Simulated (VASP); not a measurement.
# VH2 (Fm-3m) in VASP: equation of state

How stiff is VH2 in PBE, and what volume does it want? The cell is scaled to several volumes.

Program: VASP 6.6.1. These are calculated values, not measurements. Logs are shortened: lines on timing, memory, paths and dates and some standing lists are left out, and cuts for length are marked.

## Step 1: The crystal as given

The structure is cubic, space group Fm-3m (No. 225). The conventional cell has a = 4.271 Å, b = 4.271 Å, c = 4.271 Å, α = 90.00°, β = 90.00°, γ = 90.00°. V (site symmetry m-3m) has 8 H at 1.85 Å as nearest neighbours. H (site symmetry -43m) is surrounded by 4 V at 1.85 Å.

## Step 2: Equation of state, PBE, collinear spin, ferromagnetic start, 6.10 Å³/atom (volume scaled by 0.94)

Contents of INCAR:

```
PREC = Accurate ; ENCUT = 520
EDIFF = 1E-7 ; ISMEAR = -1
SIGMA = 0.05 ; LREAL = False
LASPH = True ; NELM = 120
ALGO = Normal ; ISIF = 2
LWAVE = False ; LCHARG = False
ISPIN = 2 ; MAGMOM = 2 0 0
LORBIT = 11 ; LMAXMIX = 4
GGA = PE ; NBANDS = 18
```

Contents of KPOINTS:

```
Automatic mesh
0
Gamma
  11 11 11
```

Contents of POSCAR:

```
VH2
1.0
    0.0000000000      2.0919061352      2.0919061352
    2.0919061352      0.0000000000      2.0919061352
    2.0919061352      2.0919061352      0.0000000000
V H
1 2
Direct
    0.0000000000      0.0000000000      0.0000000000
    0.7500000000      0.7500000000      0.7500000000
    0.2500000000      0.2500000000      0.2500000000
```

Potentials or basis: VASP PAW PBE potentials, release 64 (V_sv, H).

Launch:

```
> cat potpaw_PBE.64/V_sv/POTCAR potpaw_PBE.64/H/POTCAR > POTCAR
> mpirun -np 1 vasp_std > vasp.out
```

OUTCAR:

```text
PREC = Accurate
   ENCUT = 520
   EDIFF = 1E-7
   ISMEAR = -1
   LREAL = False
   LASPH = True
   NELM = 120
   ISIF = 2
   ISPIN = 2
   LORBIT = 11
   GGA = PE

 ion  position               nearest neighbor table
   1  0.000  0.000  0.000-   2 1.81   2 1.81   2 1.81   3 1.81   3 1.81   3 1.81   3 1.81   2 1.81

   2  0.750  0.750  0.750-   1 1.81   1 1.81   1 1.81   1 1.81
   3  0.250  0.250  0.250-   1 1.81   1 1.81   1 1.81   1 1.81

  LATTYP: Found a face centered cubic cell.
 ALAT       =     4.1838122704

  Lattice vectors:

 A1 = (   0.0000000000,   2.0919061352,   2.0919061352)
 A2 = (   2.0919061352,   0.0000000000,   2.0919061352)
 A3 = (   2.0919061352,   2.0919061352,   0.0000000000)

Analysis of symmetry for initial positions (statically):
=====================================================================
 Subroutine PRICEL returns:
 Original cell was already a primitive cell.

 Routine SETGRP: Setting up the symmetry group for a
 face centered cubic supercell.

 Subroutine GETGRP returns: Found 48 space group operations
 (whereof 48 operations were pure point group operations)
 out of a pool of 48 trial point group operations.

The static configuration has the point symmetry O_h .

Analysis of symmetry for dynamics (positions and initial velocities):
=====================================================================
 Subroutine PRICEL returns:
 Original cell was already a primitive cell.

 Routine SETGRP: Setting up the symmetry group for a
 face centered cubic supercell.

 Subroutine GETGRP returns: Found 48 space group operations
 (whereof 48 operations were pure point group operations)
 out of a pool of 48 trial point group operations.

The dynamic configuration has the point symmetry O_h .

Analysis of structural, dynamic, and magnetic symmetry:
=====================================================================
 Subroutine PRICEL returns:
 Original cell was already a primitive cell.

 Routine SETGRP: Setting up the symmetry group for a
 face centered cubic supercell.

 Subroutine GETGRP returns: Found 48 space group operations
 (whereof 48 operations were pure point group operations)
 out of a pool of 48 trial point group operations.

The overall configuration has the point symmetry O_h .

 Subroutine INISYM returns: Found 48 space group operations
 (whereof 48 operations are pure point group operations),
 and found     1 'primitive' translations

----------------------------------------------------------------------------------------

                                     Primitive cell

  volume of cell :      18.3087

  direct lattice vectors                    reciprocal lattice vectors
     0.000000000  2.091906135  2.091906135    -0.239016460  0.239016460  0.239016460
     2.091906135  0.000000000  2.091906135     0.239016460 -0.239016460  0.239016460
     2.091906135  2.091906135  0.000000000     0.239016460  0.239016460 -0.239016460

  length of vectors
     2.958402028  2.958402028  2.958402028     0.413988653  0.413988653  0.413988653

  position of ions in fractional coordinates (direct lattice)
     0.000000000  0.000000000  0.000000000
     0.750000000  0.750000000  0.750000000
     0.250000000  0.250000000  0.250000000

  ion indices of the primitive-cell ions
   primitive index   ion index
                 1           1
                 2           2
                 3           3

----------------------------------------------------------------------------------------

 KPOINTS: Automatic mesh

Automatic generation of k-mesh.
 Grid dimensions read from file:
 generate k-points for:   11   11   11

 Generating k-lattice:

  Cartesian coordinates                     Fractional coordinates (reciprocal lattice)
    -0.021728769  0.021728769  0.021728769     0.090909091  0.000000000  0.000000000
     0.021728769 -0.021728769  0.021728769     0.000000000  0.090909091  0.000000000
     0.021728769  0.021728769 -0.021728769     0.000000000  0.000000000  0.090909091

  Length of vectors
     0.037635332  0.037635332  0.037635332

  Shift w.r.t. Gamma in fractional coordinates (k-lattice)
     0.000000000  0.000000000  0.000000000

 Subroutine IBZKPT returns following result:
 ===========================================

 Found     56 irreducible k-points:

 Following reciprocal coordinates:
            Coordinates               Weight
  0.000000  0.000000  0.000000      1.000000
  0.090909  0.000000  0.000000      8.000000
  0.181818  0.000000  0.000000      8.000000
  0.272727  0.000000  0.000000      8.000000
  0.363636  0.000000  0.000000      8.000000
  0.454545  0.000000  0.000000      8.000000
[... 42 lines left out ...]
 -0.363636  0.363636  0.090909     48.000000
 -0.272727  0.363636  0.090909     24.000000
 [... further k-points ...]
   k-points           NKPTS =     56   k-points in BZ     NKDIM =     56   number of bands    NBANDS=     18
   number of dos      NEDOS =    301   number of ions     NIONS =      3
   total plane-waves  NPLWV =  13824
   dimension x,y,z NGX =    24 NGY =   24 NGZ =   24
   dimension x,y,z NGXF=    48 NGYF=   48 NGZF=   48
   ions per type =               1   2
   NGX,Y,Z   is equivalent  to a cutoff of  13.49, 13.49, 13.49 a.u.
   NGXF,Y,Z  is equivalent  to a cutoff of  26.97, 26.97, 26.97 a.u.
 SYSTEM =  unknown system
   PREC   = accura    normal or accurate (medium, high low for compatibility)
   ISTART =      0    job   : 0-new  1-cont  2-samecut
   ICHARG =      2    charge: 1-file 2-atom 10-const
   ISPIN  =      2    spin polarized calculation?
   LNONCOLLINEAR =      F non collinear calculations
   LSORBIT =      F    spin-orbit coupling
   LASPH  =      T    aspherical Exc in radial PAW
   ENCUT  =  520.0 eV  38.22 Ry    6.18 a.u.   5.50  5.50  5.50*2*pi/ulx,y,z
   NELM   =    120;   NELMIN=  2; NELMDL= -5     # of ELM steps
   EDIFF  = 0.1E-06   stopping-criterion for ELM
   LREAL  =      F    real-space projection
   EDIFFG = 0.1E-05   stopping-criterion for IOM
   NSW    =      0    number of steps for IOM
   IBRION =     -1    ionic relax: 0-MD 1-quasi-New 2-CG
   NFREE  =      0    steps in history (QN), initial steepest desc. (CG)
   ISIF   =      2    stress and relaxation
   ISYM   =      2    0-nonsym 1-usesym 2-fastsym
   POTIM  = 0.5000    time-step for ionic-motion
   TEBEG  =    0.0;   TEEND  =   0.0 temperature during run
   PSTRESS=    0.0 pullay stress
   NELECT =      15.0000    total number of electrons
   NUPDOWN=      -1.0000    fix difference up-down
   EMIN   =  10.00;   EMAX   =-10.00  energy-range for DOS
   EFERMI =   0.00;   METHOD = LEGACY
   ISMEAR =    -1;   SIGMA  =   0.05  broadening in eV -4-tet -1-fermi 0-gaus
   EFERMI_NEDOS =   21; number of points for ismear=-14 and -15
   IALGO  =     38    algorithm
   IMIX   =      4    mixing-type and parameters
     AMIX     =   0.40;   BMIX     =  1.00
     AMIX_MAG =   1.60;   BMIX_MAG =  1.00
  volume/ion in A,a.u.               =       6.10        41.18
  Fermi-wavevector in a.u.,A,eV,Ry     =   1.531862  2.894800 31.927460  2.346602
  Thomas-Fermi vector in A             =   2.639148
   LORBIT       =     11    0 simple, 1 ext, 2 COOP (PROOUT), +10 PAW based schemes
   GGA     = PE    functional components
   LHFCALC =     F    Hartree Fock is set to
   AEXX    =    0.0000 exact exchange contribution
   IVDW    =     0    specifies the selected vdW correction
   LEPSILON=     F    determine dielectric tensor
   LRPA    =     F    only Hartree local field effects (RPA)
 spin polarized calculation
  energy-cutoff  :      520.00
  volume of cell :       18.31
 maximum number of plane-waves:       531
 NGX is ok and might be reduce to    24
   NGX = 11   NGY = 11   NGZ = 11

 number of electron      14.9999994 magnetization       0.0477154

 number of electron      14.9999994 magnetization      -0.0000115

 Free energy of the ion-electron system (eV)
  ---------------------------------------------------
  ext. energy  EPLUGINS =         0.00000000
  ---------------------------------------------------
  free energy    TOTEN  =       -16.39284612 eV

  energy without entropy =      -16.38122799  energy(sigma->0) =      -16.38703705

 E-fermi :   8.7661     XC(G=0): -12.4353

 val. band max:        8.7325556095   @ k =  -0.3636   0.2727   0.0909
 cond. band min:       8.7858223366   @ k =  -0.2727   0.2727   0.0909
 fundamental gap:      0.0532667271
 Fermi energy:         8.7661144973

 spin component 1

 k-point     1 :       0.0000    0.0000    0.0000
  band No.  band energies     occupation
      1     -55.8000      1.00000
      2     -29.4685      1.00000
      3     -29.4685      1.00000
      4     -29.4685      1.00000
      5      -2.9604      1.00000
      6       7.7403      1.00000
[... 10 lines left out ...]
     17      28.8739      0.00000
     18      28.8739      0.00000
[... 802 lines left out ...]
      2     -29.8373      1.00000
      3     -29.5826      1.00000
      4     -29.5355      1.00000
      5       1.0253      1.00000
      6       2.9025      1.00000
[... 10 lines left out ...]
     17      30.6519      0.00000
     18      35.0143      0.00000

 [... further k-points ...]

 spin component 2

 k-point     1 :       0.0000    0.0000    0.0000
  band No.  band energies     occupation
      1     -55.8001      1.00000
      2     -29.4685      1.00000
      3     -29.4685      1.00000
      4     -29.4685      1.00000
      5      -2.9604      1.00000
      6       7.7402      1.00000
[... 10 lines left out ...]
     17      28.8739      0.00000
     18      28.8739      0.00000
[... 802 lines left out ...]
      2     -29.8374      1.00000
      3     -29.5827      1.00000
      4     -29.5355      1.00000
      5       1.0253      1.00000
      6       2.9025      1.00000
[... 10 lines left out ...]
     17      30.6520      0.00000
     18      35.0143      0.00000

 [... further k-points ...]

------------------------ aborting loop because EDIFF is reached ----------------------------------------

  FORCE on cell =-STRESS in cart. coord.  units (eV):
  Direction    XX          YY          ZZ          XY          YZ          ZX
  --------------------------------------------------------------------------------------
  -------------------------------------------------------------------------------------
  Total        0.4028586      0.4028586      0.4028586      0.0000000      0.0000000      0.0000000
  in kB       35.2538542     35.2538542     35.2538542      0.0000000      0.0000000      0.0000000
  external PRESSURE =      35.2538542 kB  Pullay stress =       0.0000000 kB

 VOLUME and BASIS-vectors are now :
 -----------------------------------------------------------------------------
  energy-cutoff  :      520.00
  volume of cell :       18.31
      direct lattice vectors                 reciprocal lattice vectors
     0.000000000  2.091906135  2.091906135    -0.239016460  0.239016460  0.239016460
     2.091906135  0.000000000  2.091906135     0.239016460 -0.239016460  0.239016460
     2.091906135  2.091906135  0.000000000     0.239016460  0.239016460 -0.239016460

 POSITION                                       TOTAL-FORCE (eV/Angst)
 -----------------------------------------------------------------------------------
      0.00000      0.00000      0.00000         0.000000     -0.000000     -0.000000
      3.13786      3.13786      3.13786        -0.000000     -0.000000     -0.000000
      1.04595      1.04595      1.04595         0.000000      0.000000      0.000000
 -----------------------------------------------------------------------------------
    total drift:                               -0.000000      0.000000      0.000000

  FREE ENERGIE OF THE ION-ELECTRON SYSTEM (eV)
  ---------------------------------------------------
  free  energy   TOTEN  =       -16.3928461159 eV

  energy  without entropy=      -16.3812279916  energy(sigma->0) =      -16.38703705

 total charge

# of ion       s       p       d       tot
------------------------------------------
    1        2.220   6.237   3.208  11.665
    2        0.588   0.030   0.000   0.618
    3        0.588   0.030   0.000   0.618
--------------------------------------------------
tot          3.397   6.296   3.208  12.901

 magnetization (x)

# of ion       s       p       d       tot
------------------------------------------
    1       -0.000  -0.000  -0.000  -0.000
    2        0.000   0.000   0.000   0.000
    3        0.000   0.000   0.000   0.000
--------------------------------------------------
tot          0.000  -0.000  -0.000  -0.000
```

It took 32 s on 1 thread of Intel Xeon Platinum 8559C (Emerald Rapids), shared host; peak memory 0.16 GiB.

What came out:

| Quantity | Value |
| --- | --- |
| Free energy | -16.3928 eV |
| Pressure | 3.5 GPa |
| Band gap on the k mesh | none (metal or under the smearing width) |
| Net moment | 0.00 μB per cell |
| Valence electrons inside the program's atomic spheres | V 11.66; H 0.62 |

## Step 3: Equation of state, PBE, collinear spin, ferromagnetic start, 6.23 Å³/atom (volume scaled by 0.96)

Contents of INCAR:

```
SYSTEM = VH2
ALGO     = Normal         ! electronic algorithm
EDIFF    = 1E-7           ! SCF threshold, eV
ENCUT    = 520            ! plane-wave cutoff, eV
GGA      = PE             ! functional
ISIF     = 2              ! what is computed and relaxed
ISMEAR   = -1             ! smearing method
ISPIN    = 2              ! spin polarisation
LASPH    = .TRUE.         ! aspherical terms in the spheres
LCHARG   = .FALSE.        ! write CHGCAR
LMAXMIX  = 4              ! l up to which the mixer works
LORBIT   = 11             ! projections on sites
LREAL    = .FALSE.        ! projectors in reciprocal space
LWAVE    = .FALSE.        ! write WAVECAR
MAGMOM   = 2 0 0          ! initial moments
NBANDS   = 18             ! bands
NELM     = 120            ! most SCF steps
PREC     = Accurate       ! precision mode
SIGMA    = 0.05           ! smearing width, eV
```

Contents of KPOINTS:

```
k-points
0
G
  11 11 11
  0 0 0
```

Contents of POSCAR:

```
VH2
1.0
    0.0000000000      2.1066383539      2.1066383539
    2.1066383539      0.0000000000      2.1066383539
    2.1066383539      2.1066383539      0.0000000000
V H
1 2
Direct
    0.0000000000      0.0000000000      0.0000000000
    0.7500000000      0.7500000000      0.7500000000
    0.2500000000      0.2500000000      0.2500000000
```

Potentials or basis: VASP PAW PBE potentials, release 64 (V_sv, H).

Launch:

```
> cat potpaw_PBE.64/V_sv/POTCAR potpaw_PBE.64/H/POTCAR > POTCAR
> mpirun -np 1 vasp_std > vasp.out
```

It took 30 s on 1 thread of Intel Xeon Platinum 8559C (Emerald Rapids), shared host; peak memory 0.15 GiB.

Results (log left out):

```yaml
Free_energy: -16.3973 eV
Pressure: -0.3 GPa
Band_gap_on_the_k_mesh: none (metal or under the smearing width)
Net_moment: 0.00 μB per cell
Valence_electrons_inside_the_program's_atomic_spheres: V 11.63; H 0.61
```

## Step 4: Equation of state, PBE, collinear spin, ferromagnetic start, 6.36 Å³/atom (volume scaled by 0.98)

Contents of INCAR:

```
SYSTEM = VH2
ALGO = Normal
EDIFF = 1E-7
ENCUT = 520
GGA = PE
ISIF = 2
ISMEAR = -1
ISPIN = 2
LASPH = .True.
LCHARG = .False.
LMAXMIX = 4
LORBIT = 11
LREAL = .False.
LWAVE = .False.
MAGMOM = 2 0 0
NBANDS = 18
NELM = 150
PREC = Accurate
SIGMA = 0.05
```

Contents of KPOINTS:

```
k-points
0
Gamma
  11 11 11
  0 0 0
```

Contents of POSCAR:

```
VH2
1.0
    0.0000000000      2.1211673534      2.1211673534
    2.1211673534      0.0000000000      2.1211673534
    2.1211673534      2.1211673534      0.0000000000
V H
1 2
Direct
    0.0000000000      0.0000000000      0.0000000000
    0.7500000000      0.7500000000      0.7500000000
    0.2500000000      0.2500000000      0.2500000000
```

Launch:

```
> cat potpaw_PBE.64/V_sv/POTCAR potpaw_PBE.64/H/POTCAR > POTCAR
> mpirun -np 1 vasp_std > vasp.out
```

It took 29 s on 1 thread of Intel Xeon Platinum 8559C (Emerald Rapids), shared host; peak memory 0.16 GiB.

The run converged. Its results:

```
Free energy                                           : -16.3930 eV
Pressure                                              : -3.7 GPa
Band gap on the k mesh                                : none (metal or under the smearing width)
Net moment                                            : 0.00 μB per cell
Valence electrons inside the program's atomic spheres : V 11.60; H 0.60
```

[end of part 1 of 2]
